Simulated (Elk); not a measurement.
Runs of Elk 11.2.3 (patched build) on HgTe (Coloradoite). Symmetry: F-43m, No. 216, cubic system. The conventional cell has a = 6.429 Å, b = 6.429 Å, c = 6.429 Å, α = 90.00°, β = 90.00°, γ = 90.00°. Around Hg (site symmetry -43m) lie 4 Te at 2.78 Å. Te (site symmetry -43m) is surrounded by 4 Hg at 2.78 Å. 

| task | level | cell | muffin-tin radii | lmaxo | tasks | tshift | gap on the mesh (eV) | V0 of scaled cells (Å³/atom) | B0 (GPa) |
| --- | --- | --- | --- | --- | --- | --- | --- | --- | --- |
| equation of state | LDA | as given | Te 2.37, Hg 2.56 bohr | 8 | - | - | - | 33.36 | 47 |
| single point | PBEsol | as given | Te 2.37, Hg 2.56 bohr | 8 | [0, 33, 43, 53] | no | none | - | - |
| single point | PBEsol | atoms moved at random, drawn with an rms of 0.05 Å | Te 2.36, Hg 2.54 bohr | 10 | [0] | - | none | - | - |
| equation of state | PBEsol | as given | Te 2.37, Hg 2.56 bohr | 8 | - | - | - | (a) | 42 |

Alike in all rows: potentials or basis APW+lo converged; no spin polarisation; k mesh 7 × 7 × 7; smearing fermi-dirac 0.05 eV; rgkmax 10.

Q: Fill in the values left out.

A: (a) 34.54.

Caveats: some core charge leaks from the spheres (some runs).

A k mesh can miss the band edges, and the runs leave out spin-orbit coupling on Hg, Te.

A gap of «none» marks a metal or a gap under the smearing width.

Wall times with 2 atoms in the input: LDA equation of state, 15 min; PBEsol single point (3 runs), 2.9 to 34 min each. They ran on 2 threads of Arm Neoverse V1. Launch command: `OMP_NUM_THREADS=2 elk`. This isn't a like-for-like benchmark. The hosts were shared, so the times are rough.
